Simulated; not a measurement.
## A run on Mn$_{3}$Al that went wrong

The input below was meant for crystalline Mn$_{3}$Al, with r2SCAN, plane waves and PAW.

```yaml
crystal:
  lattice:
    - [0.0, 2.858028, 2.858028]
    - [2.858028, 0.0, 2.858028]
    - [2.858028, 2.858028, 0.0]
  atoms:
    - { symbol: Mn, position: [0.75, 0.75, 0.75], spin: 3.23 }
    - { symbol: Mn, position: [0.25, 0.25, 0.25], spin: 3.23 }
    - { symbol: Mn, position: [0.0, 0.0, 0.0], spin: 0.24 }
    - { symbol: Al, position: [0.5, 0.5, 0.5] }
basis:
  ecutwfc: 500
kpoints:
  mp_grid: { grid: [1, 1, 1] }
hamiltonian:
  xc: r2scan
scf:
  occupations: { method: gaussian, width: 0.1 }
output:
  forces: true
  stress: true
  eigenvalues: true
  populations: true
magnetization:
  spin_polarized: true
```

Command:

```bash
dft run input.yaml --threads 1 --pin off --max-ram 2560MiB --backend cpu --events-out ev --progress --plain --runs-dir out
```

From the log (HF is the Harris–Foulkes energy, dr2 the density residual in eV):

```text
Starting moments: Σ|m| = 6.7 μB on 3 of 4 sites
SCF iter   1: HF=-12246.030626 eV  Δρ=5.37e-2 (↑2.76e-2 ↓5.37e-2) dr2=2.06e0  dr2_τ=4.21e-2  dr2_m=1.69e-1  M=6.000 μB ∫|m|=6.521 μB
spin=Collinear: Kerker preconditioning applied to the charge; magnetization (m = ρ↑ − ρ↓) channel mixes plain (no charge-response kernel on spin).
SCF iter   2: HF=-12247.823265 eV  Δρ=1.98e-2 (↑1.98e-2 ↓1.75e-2) dr2=4.26e-1  dr2_τ=4.79e-3  dr2_m=5.87e-2  M=6.000 μB ∫|m|=6.839 μB  κ⁻¹=1.0e0(r=1)
SCF iter   3: HF=-12249.852375 eV  Δρ=1.84e-2 (↑1.84e-2 ↓1.65e-2) dr2=6.66e-1  dr2_τ=1.03e-3  dr2_m=4.55e-3  M=6.000 μB ∫|m|=6.926 μB  κ⁻¹=4.0e-2(r=2)
SCF iter   4: HF=-12250.768831 eV  Δρ=1.65e-2 (↑1.65e-2 ↓1.51e-2) dr2=5.74e-1  dr2_τ=7.26e-4  dr2_m=7.05e-3  M=6.000 μB ∫|m|=6.930 μB  κ⁻¹=1.2e-3(r=3)
   ...
SCF 1 converged in 30 iterations: F = -12253.527962 eV  dr2 = 1.02e-8
Symmetry: 16 space group operations
Initial density: read from a saved state, or passed on in memory by an earlier SCF of this step, an earlier step, the calling program or the single point that the run made first
Starting moments: Σ|m| = 6.7 μB on 3 of 4 sites; this step starts from the density that it was given
spin=Collinear: Kerker preconditioning applied to the charge; magnetization (m = ρ↑ − ρ↓) channel mixes plain (no charge-response kernel on spin).
SCF iter   8: F=-12253.685291 eV  HF=-12253.685291 eV  Δρ=1.01e-6 (↑1.01e-6 ↓8.46e-7) dr2=1.28e-9  dr2_τ=4.20e-12  dr2_m=5.19e-11  M=6.000 μB ∫|m|=7.307 μB
SCF 2 converged in 8 iterations: F = -12253.685291 eV  dr2 = 1.28e-9
SCF iter   1: F=-12253.685291 eV  HF=-12253.685291 eV  Δρ=1.01e-6 (↑1.01e-6 ↓8.47e-7) dr2=1.28e-9  dr2_τ=4.20e-12  dr2_m=5.20e-11  M=6.000 μB ∫|m|=7.307 μB
SCF iter   2: F=-12253.685291 eV  HF=-12253.685291 eV  Δρ=1.56e-6 (↑1.15e-6 ↓1.56e-6) dr2=3.78e-9  dr2_τ=7.39e-12  dr2_m=2.74e-11  M=6.000 μB ∫|m|=7.307 μB
SCF 3 converged in 2 iterations: F = -12253.685291 eV  dr2 = 3.78e-9
SCF converged after 2 iterations
Magnetization: 6.0000 μB (27.0000 up, 21.0000 down)
Absolute magnetization: 7.3658 μB (∫|ρ↑−ρ↓|, with the PAW one-centre terms)
Per-site moments (μB) at R_I (Å): [(2.9836, 1.0209), (2.9836, 1.0209), (0.3864, 1.0209), (-0.1612, 1.0209)]
Free energy (F): -12253.685291 eV
E sigma→0 (E₀):  -12253.685291 eV
Fermi energy:    17.961610 eV
--- Forces (eV/Å), atoms counted from 1 ---
  atom   1  Mn    -0.00000000     0.00000000     0.00000000
  atom   2  Mn     0.00000000     0.00000000    -0.00000000
  atom   3  Mn     0.00000000     0.00000000     0.00000000
  atom   4  Al     0.00000000     0.00000000     0.00000000
--- Stress (GPa, compression-positive) ---
       -9.109542      -0.000000       0.000000
       -0.000000     -17.382814      -0.000000
        0.000000       0.000000     -17.382814
  P = ⅓ Tr σ = -14.6251 GPa (-146.251 kbar)
```

Task: The run finished without an error. What is wrong all the same?

Result: The fault is one k-point for a metal. One point can't sample a Fermi surface. The cure is a converged mesh.

The change to the input (which also takes the starting moments of the reference run):

```diff
 crystal:
   atoms:
-    - { symbol: Mn, position: [0.0, 0.0, 0.0], spin: 0.24 }
+    - { symbol: Mn, position: [0.0, 0.0, 0.0], spin: 0.23 }
 kpoints:
-  mp_grid: { grid: [1, 1, 1] }
+  mp_grid: { grid: [12, 12, 12] }
```

With the mended input the run converges and gives no gap, a pressure of 18.01 GPa. The faulty run's energy lay 329 meV per atom lower. The faulty run also carried warnings: stability check not made.

The mended run took 91 s on 1 thread of Intel(R) Xeon(R) 6975P-C (Granite Rapids) (shared host), peak memory 1.1 GiB.